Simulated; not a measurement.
## Bands of TlF

```yaml
crystal:
  lattice:
    - [3.68893, 0.00000, 0.00000]
    - [0.00000, 3.68893, 0.00000]
    - [0.00000, 0.00000, 6.22358]
  atoms:
    - { symbol: Tl, position: [0.00000, 0.50000, 0.74417] }
    - { symbol: Tl, position: [0.50000, 0.00000, 0.25583] }
    - { symbol: F, position: [0.50000, 0.00000, 0.86423] }
    - { symbol: F, position: [0.00000, 0.50000, 0.13577] }
```

Atom numbers follow the list: Tl1, Tl2, F3, F4.

Structure from Materials Project entry mp-557835 (possibly hypothetical), not relaxed further.

Spin–orbit coupling is left out, though it moves levels of the heavy atoms by tenths of an eV or more.

The calculation used DFT, r2SCAN, all-electron LAPW, scalar-relativistic.

Settings: a Γ-centred 8×8×5 k mesh, Fermi–Dirac smearing of 0.02 eV, basis error target 0.5 meV/atom, no spin polarisation.

Points in fractions of the reciprocal vectors of this cell: Γ (0, 0, 0), X (0, 0.5, 0), M (0.5, 0.5, 0), Z (0, 0, 0.5), R (0, 0.5, 0.5), A (0.5, 0.5, 0.5). The path joins them by straight lines in the order Γ–X–M–Γ–Z–R–A–Z–X; legs that retrace an earlier one aren't tabulated. Energies are in eV from the top of the valence band.

**Question.** Metal or insulator at this level of theory?

**Answer.** An insulator or semiconductor: gap 3.25 eV, indirect from the line M (0.5, 0.5, 0)–Γ to the line Z (0, 0, 0.5)–R (0, 0.5, 0.5).

**Question.** Tabulate bands 48 to 55, counted from the lowest band of the run, along the path.

**Answer.** 
```csv
k (1/Å),point,band 48,band 49,band 50,band 51,band 52,band 53,band 54,band 55
0.00,Γ,-2.76,-2.76,-2.21,-2.21,-0.21,4.21,9.05,9.05
0.21,,-2.70,-2.69,-2.19,-1.96,-0.17,4.42,7.56,9.11
0.43,,-2.54,-2.52,-2.13,-1.50,-0.07,5.04,5.66,7.37
0.64,,-2.45,-2.32,-2.10,-0.97,-0.06,4.43,5.51,5.98
0.85,X,-2.53,-2.16,-2.16,-0.41,-0.41,4.39,4.39,7.15
1.06,,-2.64,-2.16,-2.16,-0.45,-0.45,4.55,4.55,7.23
1.28,,-2.89,-2.19,-2.19,-0.57,-0.57,4.83,4.83,7.22
1.49,,-3.07,-2.34,-2.34,-0.76,-0.76,4.80,4.80,6.78
1.70,M,-3.02,-2.55,-2.55,-0.85,-0.85,4.65,4.65,6.76
2.00,,-2.70,-2.48,-2.15,-0.98,-0.41,4.96,5.12,6.43
2.31,,-2.82,-2.34,-2.11,-1.27,0.00,5.66,5.92,6.56
2.61,,-2.86,-2.46,-2.24,-1.76,-0.12,4.63,7.53,7.84
2.91,Γ,-2.76,-2.76,-2.21,-2.21,-0.21,4.21,9.05,9.05
3.03,,-2.76,-2.76,-2.22,-2.22,-0.30,4.31,9.02,9.02
3.16,,-2.75,-2.75,-2.22,-2.22,-0.56,4.59,8.77,8.97
3.29,,-2.74,-2.49,-2.23,-2.23,-0.91,4.96,7.93,8.91
3.41,Z,-2.73,-2.26,-2.23,-2.23,-1.12,5.17,7.55,8.89
3.63,,-2.67,-2.37,-2.20,-1.64,-1.11,5.31,6.59,8.74
3.84,,-2.51,-2.32,-2.13,-1.03,-0.83,4.76,5.44,7.88
4.05,,-2.31,-2.26,-2.10,-0.77,-0.20,3.43,4.57,7.79
4.26,R,-2.25,-2.16,-2.16,-0.30,-0.30,3.46,3.46,8.64
4.48,,-2.49,-2.08,-2.08,-0.27,-0.27,3.62,3.62,8.57
4.69,,-2.85,-2.12,-2.12,-0.28,-0.28,4.03,4.03,7.37
4.90,,-3.12,-2.35,-2.35,-0.37,-0.37,4.38,4.38,6.61
5.12,A,-3.16,-2.62,-2.62,-0.43,-0.43,4.45,4.45,6.74
5.42,,-2.64,-2.54,-2.11,-0.38,-0.36,4.39,4.79,5.87
5.72,,-2.37,-2.36,-2.06,-0.77,-0.49,5.25,5.54,5.81
6.02,,-2.47,-2.36,-2.26,-1.30,-1.08,5.41,6.46,7.48
6.32,Z,-2.73,-2.26,-2.23,-2.23,-1.12,5.17,7.55,8.89
6.57,,-2.67,-2.47,-2.19,-1.80,-0.85,5.08,6.89,8.71
6.82,,-2.51,-2.47,-2.13,-1.41,-0.29,4.71,5.91,7.24
7.06,,-2.42,-2.32,-2.10,-0.96,-0.07,4.19,5.36,6.27
7.31,X,-2.53,-2.16,-2.16,-0.41,-0.41,4.39,4.39,7.15
```

The run behind this (4 atoms in its input) took 2.3 min of wall time on one thread (processor not recorded). The program was a development build.
